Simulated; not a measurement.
**What moves the pressure of YbPb?**

```
CELL_PARAMETERS angstrom
3.59564 0.00000 0.00000
0.00000 3.59564 0.00000
0.00000 0.00000 4.44300
ATOMIC_POSITIONS crystal
Yb 0.50000 0.50000 0.50000
Pb 0.00000 0.00000 0.00000
```

Atom numbers follow the list: Yb1, Pb2.

The cell is COD entry 1537924, as deposited and not checked against the literature; nothing was relaxed.

Where the f shell is localised, expect the real compound to differ from this run without U.

These are results of an electronic-structure code, DFT, PBE, all-electron LAPW, scalar-relativistic, not measurements.

Numerical set-up: a Γ-centred 9×9×8 k mesh, Fermi–Dirac smearing of 0.05 eV, basis error target 0.25 meV/atom, no spin polarisation.

Spin–orbit coupling is off unless a change turns it on.

In this reference run the pressure is 0.9 GPa (positive in compression). Each change below is made alone, on the same k mesh, with fractional coordinates held unless an atom is moved; x, y and z are the Cartesian axes.

One change shifts the pressure by -0.8 GPa. Which?
A. volume scaled by 0.98
B. z strained by +2 % at fixed volume
C. atom 2 (Pb) moved by (0.2000, 0.0000, 0.0000) Å
D. volume scaled by 1.02

D. The others give: z strained by +2 % at fixed volume, -0.1 GPa; atom 2 (Pb) moved by (0.2000, 0.0000, 0.0000) Å, +0.3 GPa; volume scaled by 0.98, +0.9 GPa.

Run times: 5 timed runs behind this (inputs of 2 atoms) took 52 s to 3.5 min of wall time each (median 61 s), on one thread of Arm Neoverse V1 (where recorded). Launch command of the longest: `dft run input.yaml --threads 1 --pin off --max-ram 3072MiB --backend cpu --events-out ev --progress --plain --runs-dir out`. Some hosts were shared, and the program was a development build.
